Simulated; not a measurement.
# MnAu2 (Fmmm): notebook, part 2 of 2

**3. Single point, PBE, collinear spin, ferromagnetic start (strained by -2 %)**

The input, input.yaml:

```yaml
crystal:
  lattice:
    - [-1.698315, 1.698315, 4.296]
    - [1.698315, -1.698315, 4.296]
    - [1.664685, 1.664685, -4.296]
  atoms:
    - { symbol: Au, position: [0.65, 0.65, 0.0] }
    - { symbol: Au, position: [0.35, 0.35, 0.0] }
    - { symbol: Mn, position: [0.0, 0.0, 0.0], spin: 4.0 }
hamiltonian:
  xc: pbe
  pseudopotentials: { kind: paw }
magnetization:
  spin_polarized: true
kpoints:
  mp_grid: { grid: [8, 8, 8] }
scf:
  occupations: { method: fermi_dirac, width: 0.05 }
output:
  forces: true
  stress: true
  eigenvalues: true
```

Potentials or basis: built-in PAW.

On the command line:

```bash
$ dft run input.yaml --threads 2 --pin off --max-ram 5632MiB --backend cpu --events-out ev --progress --plain --runs-dir out
```

Standard output:

```text
Warning: RAYON_NUM_THREADS=2 ignored (pool sized by the plan → 2); use --threads N
basis.fft_grid_basis auto: the FFT boxes are laid along the combinations [[1, 0, 1], [0, 1, 1], [0, 0, 1]] of the cell's own vectors, 3.363, 3.363 and 4.899 Å long. The dense box has 24×24×36 points. Along the cell's own vectors, as sized, it would have 36×36×36, 2.25 times as many. Of the 8 symmetry operations that the crystal satisfies within crystal.symmetry.tolerance (time reversal apart; of a slab, those that keep its plane) the dense box along the cell's own vectors carries 8, and the one as laid loses 4 of those. basis.fft_grid_basis: typed keeps the cell's own vectors: state it where this run's energies or levels are differenced outside the engine with another run's, or held beside a run that keeps those vectors.
Engine: dft, aarch64-unknown-linux-gnu
Pseudopotentials: kind: paw
Pseudopotential: Au, paw, valence charge 19, recommended cutoff 420 eV (normal), Au.paw
Pseudopotential: Mn, paw, valence charge 15, recommended cutoff 420 eV (normal), Mn.paw
Functional definition: PBE
  parameter kappa = 0.804
  parameter beta = 0.06672455060314922
  exchange = pbe_x(kappa = kappa, mu = beta*pi^2/3)
  correlation = pbe_c(beta = beta)
Crystal: 3 atoms, lattice volume = 48.582 Å³
Basis set: ecut = 420 eV, 949 PW (Γ), FFT grids on a1+a3, a2+a3, a3, exchange–correlation on 48×48×72 points (8 copies of the dense FFT grid, shifted against one another)
Bands: 35, of which v1, the nominal top of the filled ones, is band 27 counted from 1 (26 counted from 0)
Symmetry: 8 space group operations
Space group: Fmmm (ITA 69), of the structure as read, at distance tolerance 3.6e-5 Å
Magnetic group: BNS 69.521 (UNI 619), of the structure as read, at distance tolerance 3.6e-5 Å
k-points: 95 of 512
Non-local potential: Au, projectors of the file, l = 0: 3, l = 1: 2, l = 2: 2, l = 3: 1
[... 22 lines left out ...]
SCF iter  12: F=-30197.581816 eV  HF=-30197.581816 eV  |F-HF|=8.48e-10  |Δ(HF+E_count)|=  1.96e-10  Δρ=7.79e-7 (↑7.79e-7 ↓5.38e-7)  dr2=8.63e-10  dr2_m=1.17e-11  M=3.999 μB ∫|m|=4.250 μB  ethr=5.26e-12  ⟨swp⟩=7.6  Hψ=25447  notcnv=0
SCF 1 converged in 12 iterations: F = -30197.581816 eV  dr2 = 8.63e-10
SCF converged after 12 iterations
Magnetization: 3.9989 μB (28.4994 up, 24.5006 down)
Absolute magnetization: 4.2533 μB (∫|ρ↑−ρ↓|, with the PAW one-centre terms)
Spin contamination: 0.1729 ħ² per cell (⟨S²⟩ above its minimum at these occupations)
Per-site moments (μB) at R_I (Å): [(0.08042569205784934, 1.06326), (0.0804256920578491, 1.06326), (3.7903126086311976, 1.1071117107966715)]
Free energy (F): -30197.581816 eV
Harris-Foulkes:  -30197.581816 eV  (|F-HF|=8.48e-10)
Internal energy: -30197.572313 eV  (E = F + TS)
E sigma→0 (E₀):  -30197.577065 eV
Entropy (-TS):   -0.009502 eV (-3.167 meV/atom)
Fermi energy:    19.161457 eV
--- Per-component energies (eV) ---
  E_band       = -662.477319
  E_kinetic    = 1512.292542
  E_local      = -5361.851189  (includes V_loc(G=0)·N_el)
  E_nonlocal   = 393.975998
  E_hartree    = 2258.048659
  E_xc         = -569.993187
  E_vxc        = -696.380534  (∫ρ·V_xc dr)
  E_paw        = -20716.511210  (= ΣΔE_a)
  E_vpaw       = -1026.613619  (= ΣTr[D̂ρ^β])
  E_aug_tail   = 0.002787  (compensation charges beyond the density's cutoff)
  E_ewald      = -7713.536713
  E_smearing   = -0.009502  (= −TS)
  E_closure    = 0.000000  (closes the sum)
  Σ components = -30197.581816   (vs F -30197.581816, Δ=0.00e0)
--- Forces (eV/Å), atoms counted from 1 ---
  atom   1  Au     0.00000000    -0.00000000     2.12510433
  atom   2  Au    -0.00000000     0.00000000    -2.12510433
  atom   3  Mn    -0.00000000     0.00000000     0.00000000
  max |Σ_I F_I| component: 6.31e-30 eV/Å
--- Stress (GPa, compression-positive) ---
        5.757947       1.971117      -0.000000
        1.971117       5.757947      -0.000000
       -0.000000       0.000000      15.799920
  P = ⅓ Tr σ = 9.1053 GPa (91.053 kbar)
--- Band table (eV; the first three rows and the last of 190) ---
  k-point 0 ↑: bands = ["-86.7313", "-86.7144", "-62.0832", "-38.3438", "-38.1614", "-38.1404", "-38.1263", "-38.1146", "-38.0857", "-30.8481", "-30.8296", "-30.8098", "9.5235", "13.4097", "13.4320", "13.6109", "13.7303", "14.0411", "14.6182", "14.6278", "14.8557", "15.0020", "15.9644", "16.0195", "16.6820", "16.6846", "17.2120", "17.7022", "21.3361", "22.3852", "28.2449", "28.3524", "28.7840", "28.8423", "29.6657"]
  k-point 1 ↑: bands = ["-86.7308", "-86.7148", "-62.0830", "-38.3410", "-38.1595", "-38.1439", "-38.1355", "-38.1158", "-38.0846", "-30.8499", "-30.8320", "-30.8092", "10.0187", "13.5245", "13.5381", "13.5992", "13.6089", "14.0056", "14.1705", "14.6812", "14.8988", "14.9691", "15.5816", "16.2073", "16.7313", "17.1465", "17.3482", "17.8462", "21.8874", "22.8288", "25.6832", "26.1579", "26.8415", "27.5370", "33.0724"]
  k-point 2 ↑: bands = ["-86.7294", "-86.7158", "-62.0824", "-38.3323", "-38.1604", "-38.1523", "-38.1511", "-38.1186", "-38.0857", "-30.8542", "-30.8368", "-30.8083", "11.2067", "12.9193", "13.4831", "13.7876", "13.8268", "14.0555", "14.3183", "14.3262", "14.9358", "15.3970", "16.0920", "16.2383", "16.7885", "17.0501", "17.5964", "17.7059", "23.0448", "23.0703", "24.2577", "24.7347", "24.8118", "25.4191", "29.8873"]
  k-point 94 ↓: bands = ["-86.6589", "-86.6541", "-57.9428", "-38.2095", "-38.1045", "-38.0834", "-38.0565", "-38.0284", "-38.0173", "-26.7779", "-26.7670", "-26.7584", "11.7756", "12.2489", "12.5272", "12.7902", "13.7177", "13.8395", "14.8148", "14.9928", "15.3996", "16.1890", "16.1930", "16.9748", "20.1101", "20.5638", "20.5736", "20.7587", "20.9586", "24.2990", "24.3663", "29.9615", "30.0386", "32.7583", "33.3347"]
```

It took 14 s on 2 threads of Arm Neoverse V1, shared host; peak memory 0.5 GiB.

What came out:

* Free energy: -30197.5818 eV
* Pressure: 9.1 GPa
* Largest force: 2.125 eV/Å
* Band gap on the k mesh: none (metal or under the smearing width)
* Net moment: 4.00 μB per cell
* Absolute moment: 4.25 μB per cell
* Site moments: Au +0.08; Mn +3.79 μB

Forces on the atoms (eV/Å):
```
Au   0.000  0.000  2.125
Au   0.000  0.000 -2.125
Mn   0.000  0.000  0.000
```

Levels at points of the mesh, in eV from the Fermi level:
Spin up:
| k point | band 24 | band 25 | band 26 | band 27 | band 28 | band 29 | band 30 | band 31 | band 32 | band 33 |
| --- | --- | --- | --- | --- | --- | --- | --- | --- | --- | --- |
| (0.00, 0.00, 0.00) | -3.14 | -2.48 | -2.48 | -1.95 | -1.46 | 2.17 | 3.22 | 9.08 | 9.19 | 9.62 |
| (0.00, 0.00, -0.50) | -2.74 | -2.14 | -1.98 | -1.38 | -1.27 | 2.11 | 2.51 | 3.50 | 4.00 | 4.91 |
| (0.00, -0.50, 0.00) | -2.34 | -2.31 | -1.61 | -1.55 | -1.22 | -1.15 | -0.17 | 4.44 | 10.17 | 11.23 |
| (-0.50, -0.50, 0.00) | -2.81 | -2.19 | -1.99 | -1.49 | -1.48 | 1.98 | 2.87 | 3.74 | 4.22 | 5.00 |
| (-0.50, -0.50, -0.50) | -2.33 | -2.24 | -1.77 | -1.67 | -1.53 | -1.11 | 4.86 | 4.92 | 10.25 | 10.37 |
Spin down:
| k point | band 20 | band 21 | band 22 | band 23 | band 24 | band 25 | band 26 | band 27 | band 28 | band 29 |
| --- | --- | --- | --- | --- | --- | --- | --- | --- | --- | --- |
| (0.00, 0.00, 0.00) | -4.48 | -4.24 | -4.10 | -3.15 | -1.00 | 0.77 | 0.85 | 1.13 | 1.65 | 3.37 |
| (0.00, 0.00, -0.50) | -3.30 | -3.07 | -2.69 | -2.31 | -1.09 | -0.86 | 1.06 | 1.23 | 2.07 | 2.51 |
| (0.00, -0.50, 0.00) | -3.89 | -3.64 | -2.83 | -2.69 | -2.22 | 0.03 | 0.70 | 1.30 | 1.44 | 1.95 |
| (-0.50, -0.50, 0.00) | -3.24 | -3.13 | -2.76 | -2.26 | -1.31 | -0.84 | 1.01 | 1.14 | 2.07 | 2.87 |
| (-0.50, -0.50, -0.50) | -4.17 | -3.76 | -2.97 | -2.97 | -2.19 | 0.95 | 1.40 | 1.41 | 1.60 | 1.80 |

Caveat: forces of over 1 eV/Å show positions far from the minimum, so gaps and moduli don't describe the material at rest.

**4. Single point, PBE, collinear spin, ferromagnetic start (strained by -1 %)**

input.yaml, as its differences from that of step 3:

```diff
@@ -2,5 +2,5 @@
   lattice:
-    - [-1.698315, 1.698315, 4.296]
-    - [1.698315, -1.698315, 4.296]
-    - [1.664685, 1.664685, -4.296]
+    - [-1.6899075, 1.6899075, 4.296]
+    - [1.6899075, -1.6899075, 4.296]
+    - [1.6730925, 1.6730925, -4.296]
   atoms:
```

Potentials or basis: built-in PAW.

On the command line:

```bash
$ dft run input.yaml --threads 2 --pin off --max-ram 5632MiB --backend cpu --events-out ev --progress --plain --runs-dir out
```

Standard output:

```text
Warning: RAYON_NUM_THREADS=2 ignored (pool sized by the plan → 2); use --threads N
[... 76 lines left out ...]
        0.991468       5.675744       0.000000
        0.000000       0.000000      15.714145
  P = ⅓ Tr σ = 9.0219 GPa (90.219 kbar)
--- Band table (eV; the first three rows and the last of 190) ---
  k-point 0 ↑: bands = ["-86.7326", "-86.7157", "-62.0861", "-38.3449", "-38.1572", "-38.1468", "-38.1245", "-38.1188", "-38.0870", "-30.8463", "-30.8369", "-30.8127", "9.5227", "13.4096", "13.4306", "13.6094", "13.7315", "14.0397", "14.6194", "14.6242", "14.8922", "14.9653", "15.9641", "16.0156", "16.6799", "16.6811", "17.2089", "17.7008", "21.3345", "22.3834", "28.2667", "28.3205", "28.7936", "28.8229", "29.6586"]
  k-point 1 ↑: bands = ["-86.7321", "-86.7160", "-62.0859", "-38.3422", "-38.1557", "-38.1502", "-38.1336", "-38.1200", "-38.0858", "-30.8481", "-30.8393", "-30.8121", "10.0109", "13.5315", "13.5410", "13.6030", "13.6094", "14.0179", "14.1586", "14.6940", "14.8907", "14.9323", "15.6038", "16.2045", "16.7250", "17.1482", "17.3384", "17.8367", "21.8827", "22.8178", "25.7199", "26.1778", "26.8740", "27.5592", "33.0651"]
  k-point 2 ↑: bands = ["-86.7307", "-86.7170", "-62.0853", "-38.3337", "-38.1585", "-38.1581", "-38.1480", "-38.1228", "-38.0865", "-30.8523", "-30.8441", "-30.8112", "11.1828", "12.9417", "13.4971", "13.8142", "13.8331", "14.0560", "14.3027", "14.3046", "14.9066", "15.3856", "16.1061", "16.2386", "16.7752", "17.0574", "17.5813", "17.6873", "23.1032", "23.1136", "24.2535", "24.7265", "24.8584", "25.4600", "29.7279"]
  k-point 94 ↓: bands = ["-86.6604", "-86.6555", "-57.9460", "-38.2109", "-38.1006", "-38.0901", "-38.0578", "-38.0270", "-38.0216", "-26.7782", "-26.7730", "-26.7615", "11.7741", "12.2476", "12.5266", "12.7884", "13.7472", "13.8081", "14.8149", "14.9907", "15.3994", "16.1895", "16.1916", "16.9721", "20.1070", "20.5625", "20.5675", "20.7551", "20.9564", "24.3107", "24.3443", "29.9592", "30.0300", "32.7540", "33.3304"]
```

Run time: 13 s. Hardware: 2 threads of Arm Neoverse V1, shared host; peak memory 0.5 GiB.

Results:

```yaml
Free_energy: -30197.5864 eV
Pressure: 9.0 GPa
Largest_force: 2.124 eV/Å
Band_gap_on_the_k_mesh: none (metal or under the smearing width)
Net_moment: 4.00 μB per cell
Absolute_moment: 4.25 μB per cell
Site_moments: Au +0.08; Mn +3.79 μB
```

Forces on the atoms (eV/Å):
```
Au   0.000  0.000  2.124
Au   0.000  0.000 -2.124
Mn   0.000  0.000  0.000
```

Caveat: forces of over 1 eV/Å show positions far from the minimum, so gaps and moduli don't describe the material at rest. Spin-orbit coupling is left out, which matters for the levels of Au.

**5. Summary**

| cell | gap on the mesh (eV) | pressure (GPa) | moment (μB) | largest force (eV/Å) |
| --- | --- | --- | --- | --- |
| strained by -4 % | none | 9.4 | 4.01 | 2.13 |
| strained by -2 % | none | 9.1 | 4.00 | 2.13 |
| strained by -1 % | none | 9.0 | 4.00 | 2.12 |

Alike in all rows: task single point; level PBE; potentials or basis built-in PAW; spin collinear, ferromagnetic start; k mesh 8 × 8 × 8; cutoff (eV) 420; smearing fermi-dirac 0.05 eV.

Caveats: forces of over 1 eV/Å show positions far from the minimum, so gaps and moduli don't describe the material at rest.

Absolute energies hang on the potentials; compare differences alone.
